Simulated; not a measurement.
# Pb2O (P1): convergence with k mesh

Aim: find how far k mesh must go before the results for Pb2O settle, at PBE. This setting moves, with any that are tied to it; all else stays.

All numbers are computed with an electronic-structure code; they aren't measurements. Logs are shortened: lines on timing, memory, paths and dates and some standing lists are left out, and cuts for length are marked.

## 1. The cell of the first run

The typed cell holds 6 atoms: a = 5.380 Å, b = 5.380 Å, c = 5.380 Å, α = 90.00°, β = 90.00°, γ = 90.00°.

The cell isn't the ideal one: atoms moved at random, drawn with an rms of 0.05 Å.

## 2. With k mesh 2 × 2 × 2

input.yaml

```yaml
crystal:
  lattice:
    - [5.38, 0.0, 0.0]
    - [0.0, 5.38, 0.0]
    - [0.0, 0.0, 5.38]
  atoms:
    - { symbol: Pb, position: [0.737886, 0.261976, 0.754375] }
    - { symbol: Pb, position: [0.258309, 0.748504, 0.746881] }
    - { symbol: Pb, position: [0.747864, 0.750824, 0.252545] }
    - { symbol: Pb, position: [0.252995, 0.246893, 0.254714] }
    - { symbol: O, position: [0.496074, 0.494393, 0.506588] }
    - { symbol: O, position: [-0.005627, 0.000744, -0.00063] }
hamiltonian:
  xc: pbe
  pseudopotentials: { kind: nc, accuracy: standard }
kpoints:
  mp_grid: { grid: [2, 2, 2] }
scf:
  occupations: { method: gaussian, width: 0.05 }
output:
  forces: true
  stress: true
  eigenvalues: true
```

Potentials or basis: PseudoDojo standard (PBE files).

Launch:

```
$ dft run input.yaml --threads 2 --pin off --max-ram 5632MiB --backend cpu --events-out ev --progress --plain --runs-dir out
```

The log of the run:

```text
Warning: RAYON_NUM_THREADS=2 ignored (pool sized by the plan → 2); use --threads N
Engine: dft, aarch64-unknown-linux-gnu
Pseudopotentials: kind: nc
Pseudopotential: Pb, nc, valence charge 14, recommended cutoff 850 eV (normal), Pb.nc.paw (PseudoDojo's, or run here from an input of PseudoDojo's; its table is named by hamiltonian.pseudopotentials.accuracy)
Pseudopotential: O, nc, valence charge 6, recommended cutoff 1142.878222 eV (normal), O.nc.paw (PseudoDojo's, or run here from an input of PseudoDojo's; its table is named by hamiltonian.pseudopotentials.accuracy)
Functional definition: PBE
  parameter kappa = 0.804
  parameter beta = 0.06672455060314922
  exchange = pbe_x(kappa = kappa, mu = beta*pi^2/3)
  correlation = pbe_c(beta = beta)
Crystal: 6 atoms, lattice volume = 155.721 Å³
Basis set: ecut = 1142.878222 eV, 13613 PW (Γ), exchange–correlation on 120×120×120 points (8 copies of the dense FFT grid, shifted against one another)
Bands: 41, of which v1, the nominal top of the filled ones, is band 34 counted from 1 (33 counted from 0)
Symmetry: 1 space group operations
Space group: P1 (ITA 1), of the structure as read, at distance tolerance 5.4e-5 Å
k-points: 8
Non-local potential: Pb, projectors of the file, l = 0: 3, l = 1: 2, l = 2: 2, l = 3: 1
Non-local potential: O, projectors of the file, l = 0: 2, l = 1: 2, l = 2: 1
Initial density: superposition of atomic densities (chi_scale 0.1, normalization cell, long waves kept (reshape's long-wave potential 0.01 eV rms))
Initial wavefunctions: pseudopotential atomic-orbital guess
Functional: x = pbe(κ = 0.804, μ = 0.2195149727645171), c = pbe(β = 0.06672455060314922)
SCF iter   1: F=—  HF=-8504.586986 eV  |F-HF|=—  |Δ(HF+E_count)|=         —  Δρ=2.49e-2  dr2=1.28e0  ethr=3.10e-3  ⟨swp⟩=8.5  Hψ=1355  notcnv=0
preconditioner: auto → Resta (q_TF=auto, 2.376 Å⁻¹)  ε∞=3.6  [insulator: Δε(μ)=1.224 eV  Ē_g=15.276 eV  σ=0.050 eV  W_gap=0.55  n_scr=32 (ndim 8)  ℏωp=24.5 eV  f_vac=0.000  D(μ)=7.33/eV (n_scr^D=80)  ε∞_Penn≈3.6]
SCF iter   2: F=—  HF=-8504.376953 eV  |F-HF|=—  |Δ(HF+E_count)|=   2.10e-1  Δρ=1.87e-2  dr2=2.61e-1  ethr=1.88e-3  ⟨swp⟩=2.0  Hψ=694  notcnv=0  defer=21
SCF iter   3: F=—  HF=-8504.344773 eV  |F-HF|=—  |Δ(HF+E_count)|=   3.22e-2  Δρ=6.70e-3  dr2=7.98e-2  ethr=3.84e-4  ⟨swp⟩=2.0  Hψ=607  notcnv=0  defer=15
automatic band count: iteration 3 solves 40 bands in place of 41: the levels show a gap, and the empty bands left out lie too high to hold charge; the band table lists the bands solved (type scf.n_extra_bands for more)
SCF iter   4: F=—  HF=-8504.343362 eV  |F-HF|=—  |Δ(HF+E_count)|=   1.41e-3  Δρ=3.86e-3  dr2=2.40e-2  ethr=1.17e-4  ⟨swp⟩=1.8  Hψ=371  notcnv=0  defer=15
SCF iter   5: F=—  HF=-8504.341994 eV  |F-HF|=—  |Δ(HF+E_count)|=   1.37e-3  Δρ=9.60e-4  dr2=1.51e-3  ethr=3.52e-5  ⟨swp⟩=2.2  Hψ=634  notcnv=0  defer=15
SCF iter   6: F=—  HF=-8504.342826 eV  |F-HF|=—  |Δ(HF+E_count)|=   8.32e-4  Δρ=3.29e-4  dr2=2.26e-4  ethr=2.23e-6  ⟨swp⟩=2.0  Hψ=361  notcnv=0  defer=15
SCF iter   7: F=—  HF=-8504.343040 eV  |F-HF|=—  |Δ(HF+E_count)|=   2.14e-4  Δρ=9.74e-5  dr2=2.15e-5  ethr=3.32e-7  ⟨swp⟩=2.2  Hψ=576  notcnv=0  defer=15
SCF iter   8: F=—  HF=-8504.342877 eV  |F-HF|=—  |Δ(HF+E_count)|=   1.63e-4  Δρ=2.87e-5  dr2=1.10e-6  ethr=3.16e-8  ⟨swp⟩=2.2  Hψ=545  notcnv=0  defer=15
SCF iter   9: F=—  HF=-8504.342879 eV  |F-HF|=—  |Δ(HF+E_count)|=   1.51e-6  Δρ=9.29e-6  dr2=1.52e-7  ethr=1.61e-9  ⟨swp⟩=2.1  Hψ=564  notcnv=0  defer=15
SCF iter  10: F=-8504.342879 eV  HF=-8504.342879 eV  |F-HF|=1.72e-9  |Δ(HF+E_count)|=   1.24e-8  Δρ=2.54e-6  dr2=1.02e-8  ethr=1.47e-10  ⟨swp⟩=11.8  Hψ=1537  notcnv=0
SCF 1 converged in 10 iterations: F = -8504.342879 eV  dr2 = 1.02e-8
SCF converged after 10 iterations
Free energy (F): -8504.342879 eV
Harris-Foulkes:  -8504.342879 eV  (|F-HF|=1.72e-9)
Internal energy: -8504.332718 eV  (E = F + TS)
E sigma→0 (E₀):  -8504.337798 eV
Entropy (-TS):   -0.010161 eV (-1.694 meV/atom)
Fermi energy:    8.484305 eV
--- Per-component energies (eV) ---
  E_band       = -234.998553
  E_kinetic    = 4369.655361
  E_local      = -5632.564248  (includes V_loc(G=0)·N_el)
  E_nonlocal   = -1258.495679
  E_hartree    = 1885.921244
  E_xc         = -2350.765385
  E_vxc        = -1485.434727  (∫ρ·V_xc dr)
  E_ewald      = -5518.084010
  E_smearing   = -0.010161  (= −TS)
  E_closure    = 0.000000  (closes the sum)
  Σ components = -8504.342879   (vs F -8504.342879, Δ=0.00e0)
--- Forces (eV/Å), atoms counted from 1 ---
  atom   1  Pb     0.49259980    -0.46635160     0.52125892
  atom   2  Pb    -0.41005268     0.48603814     0.41120189
  atom   3  Pb     0.21378419     0.23604100    -0.25260079
  atom   4  Pb    -0.28311032    -0.31740576    -0.36233851
  atom   5  O     -0.05366552     0.13824177    -0.33456591
  atom   6  O      0.04044828    -0.07656044     0.01705919
  max |Σ_I F_I| component: 1.48e-5 eV/Å
--- Stress (GPa, compression-positive) ---
        2.976991      -0.485102       0.339722
       -0.485102       2.954742      -0.065041
        0.339722      -0.065041       2.962187
  P = ⅓ Tr σ = 2.9646 GPa (29.646 kbar)
--- Band table (eV; the first three rows and the last of 8) ---
  k-point 0: bands = ["-10.0405", "-8.6990", "-7.9833", "-7.9828", "-7.9307", "-7.9290", "-7.9278", "-7.8296", "-7.8280", "-7.8213", "-7.8012", "-7.7994", "-7.7987", "-7.7404", "-7.7393", "-7.6475", "-7.6428", "-7.6415", "-7.6371", "-7.6326", "-7.6211", "-6.6333", "0.4411", "1.0966", "1.1387", "1.1894", "4.7220", "4.7609", "4.7650", "6.4912", "6.4958", "7.9760", "8.0430", "8.1606", "10.6434", "10.6511", "10.6640", "11.2882", "13.8391", "13.9715"]
  k-point 1: bands = ["-9.8344", "-9.2149", "-7.9462", "-7.9385", "-7.8963", "-7.8914", "-7.8872", "-7.8846", "-7.8353", "-7.8301", "-7.7744", "-7.7663", "-7.7549", "-7.7536", "-7.7217", "-7.7129", "-7.7035", "-7.6906", "-7.6467", "-7.6368", "-6.9826", "-6.9215", "0.2919", "0.5327", "1.1651", "1.2361", "4.7427", "4.7923", "6.0328", "6.3946", "7.5641", "7.6935", "7.9341", "8.0264", "9.5445", "9.6395", "10.4460", "10.5694", "12.7581", "12.8428"]
  k-point 2: bands = ["-9.8345", "-9.2145", "-7.9461", "-7.9385", "-7.8962", "-7.8912", "-7.8894", "-7.8820", "-7.8371", "-7.8293", "-7.7738", "-7.7677", "-7.7550", "-7.7531", "-7.7234", "-7.7149", "-7.7017", "-7.6863", "-7.6449", "-7.6417", "-6.9795", "-6.9234", "0.3110", "0.5130", "1.1638", "1.2365", "4.7337", "4.7999", "6.0364", "6.3950", "7.5681", "7.7150", "7.8991", "8.0295", "9.5638", "9.6356", "10.4265", "10.5818", "12.7732", "12.8326"]
  k-point 7: bands = ["-10.0339", "-8.7122", "-7.9303", "-7.9283", "-7.9270", "-7.9096", "-7.9084", "-7.9078", "-7.8153", "-7.8138", "-7.8131", "-7.8125", "-7.8041", "-7.7664", "-7.7653", "-7.6620", "-7.6607", "-7.6534", "-7.6497", "-7.6468", "-7.6380", "-6.3568", "0.3893", "0.4253", "0.4721", "3.0705", "3.9416", "3.9624", "3.9804", "7.5719", "7.5897", "7.6735", "7.7813", "7.8840", "7.9136", "9.9497", "13.1729", "13.1769", "13.1904", "13.1972"]
```

It took 6.2 s on 2 threads of Arm Neoverse V1, shared host; peak memory 0.71 GiB.

Results:

| Property | Result |
| --- | --- |
| Free energy | -8504.3429 eV |
| Pressure | 3.0 GPa |
| Largest force | 0.855 eV/Å |
| Band gap on the k mesh | none (metal or under the smearing width) |

## 3. With k mesh 3 × 3 × 3

Changes to input.yaml since step 2:

```diff
@@ -16,3 +16,3 @@
 kpoints:
-  mp_grid: { grid: [2, 2, 2] }
+  mp_grid: { grid: [3, 3, 3] }
 scf:
```

Potentials or basis: PseudoDojo standard (PBE files).

Launch:

```
$ dft run input.yaml --threads 2 --pin off --max-ram 5632MiB --backend cpu --events-out ev --progress --plain --runs-dir out
```

It took 19 s on 2 threads of Arm Neoverse V1, shared host; peak memory 0.7 GiB.

What came out:

- Free energy: -8504.3147 eV
- Pressure: 3.7 GPa
- Largest force: 0.707 eV/Å
- Band gap on the k mesh: 0.26 eV, indirect (least direct gap 0.28 eV)

## 4. With k mesh 4 × 4 × 4

Changes to input.yaml since step 3:

```diff
@@ -16,3 +16,3 @@
 kpoints:
-  mp_grid: { grid: [3, 3, 3] }
+  mp_grid: { grid: [4, 4, 4] }
 scf:
```

Launch:

```
$ dft run input.yaml --threads 2 --pin off --max-ram 5632MiB --backend cpu --events-out ev --progress --plain --runs-dir out
```

Wall time 45 s (2 threads of Arm Neoverse V1, shared host); peak memory 0.94 GiB.

Results:

```yaml
Free_energy: -8504.5748 eV
Pressure: 2.8 GPa
Largest_force: 0.828 eV/Å
Band_gap_on_the_k_mesh: none (metal or under the smearing width)
```

## 5. With k mesh 5 × 5 × 5

Changes to input.yaml since step 4:

```diff
@@ -16,3 +16,3 @@
 kpoints:
-  mp_grid: { grid: [4, 4, 4] }
+  mp_grid: { grid: [5, 5, 5] }
 scf:
```

Launch:

```
$ dft run input.yaml --threads 2 --pin off --max-ram 5632MiB --backend cpu --events-out ev --progress --plain --runs-dir out
```

Run time: 92 s. Hardware: 2 threads of Arm Neoverse V1, shared host; peak memory 1.2 GiB.

It converged, with:

```yaml
Free_energy: -8504.4727 eV
Pressure: 3.0 GPa
Largest_force: 0.784 eV/Å
Band_gap_on_the_k_mesh: none (metal or under the smearing width)
```

## 6. With k mesh 6 × 6 × 6

Changes to input.yaml since step 5:

```diff
@@ -16,3 +16,3 @@
 kpoints:
-  mp_grid: { grid: [5, 5, 5] }
+  mp_grid: { grid: [6, 6, 6] }
 scf:
```

Potentials or basis: PseudoDojo standard (PBE files).

Launch:

```
$ dft run input.yaml --threads 2 --pin off --max-ram 5632MiB --backend cpu --events-out ev --progress --plain --runs-dir out
```

Wall time 2.5 min (2 threads of Arm Neoverse V1, shared host); peak memory 1.8 GiB.

Results (log left out):

- Free energy: -8504.5520 eV
- Pressure: 2.9 GPa
- Largest force: 0.807 eV/Å
- Band gap on the k mesh: none (metal or under the smearing width)

## 7. With k mesh 7 × 7 × 7

Changes to input.yaml since step 6:

```diff
@@ -16,3 +16,3 @@
 kpoints:
-  mp_grid: { grid: [6, 6, 6] }
+  mp_grid: { grid: [7, 7, 7] }
 scf:
```

Launch:

```
$ dft run input.yaml --threads 2 --pin off --max-ram 5632MiB --backend cpu --events-out ev --progress --plain --runs-dir out
```

It took 3.9 min on 2 threads of Arm Neoverse V1, shared host; peak memory 2.4 GiB.

It converged, with:

- Free energy: -8504.5210 eV
- Pressure: 2.8 GPa
- Largest force: 0.811 eV/Å
- Band gap on the k mesh: none (metal or under the smearing width)

## 8. With k mesh 8 × 8 × 8

Changes to input.yaml since step 7:

```diff
@@ -16,3 +16,3 @@
 kpoints:
-  mp_grid: { grid: [7, 7, 7] }
+  mp_grid: { grid: [8, 8, 8] }
 scf:
```

Launch:

```
$ dft run input.yaml --threads 2 --pin off --max-ram 5632MiB --backend cpu --events-out ev --progress --plain --runs-dir out
```

It took 6 min on 2 threads of Arm Neoverse V1, shared host; peak memory 3.4 GiB.

Results (log left out):

| Item | Value |
| --- | --- |
| Free energy | -8504.5322 eV |
| Pressure | 2.9 GPa |
| Largest force | 0.807 eV/Å |
| Band gap on the k mesh | none (metal or under the smearing width) |

## 9. Summary

```csv
k mesh,"energy less the tightest run, at zero smearing (meV/atom)",pressure (GPa),largest force (eV/Å),gap on the mesh (eV),SCF cycles,CPU time (s),peak memory (GiB)
2 × 2 × 2,32.18,2.96,0.855,0.000,10,12,0.71
3 × 3 × 3,36.02,3.72,0.707,0.263,10,37,0.7
4 × 4 × 4,-6.90,2.82,0.828,0.000,10,89,0.94
5 × 5 × 5,10.20,2.97,0.784,0.000,10,180,1.2
6 × 6 × 6,-3.38,2.90,0.807,0.000,10,300,1.8
7 × 7 × 7,2.12,2.84,0.811,0.000,10,470,2.4
8 × 8 × 8,0.00,2.93,0.807,0.000,10,720,3.4
```

Against the tightest run, the pressure stays within 0.1 GPa from 5 × 5 × 5 on; the largest force stays within 0.005 eV/Å from 6 × 6 × 6 on; the gap on the mesh stays within 0.01 eV from 4 × 4 × 4 on. Not settled before the last step: the energy (to 1 meV/atom). Meshes of other sizes hit other points, so gaps and Fermi surfaces needn't settle smoothly. The tightest run that finished is the yardstick and may itself not be fully converged.
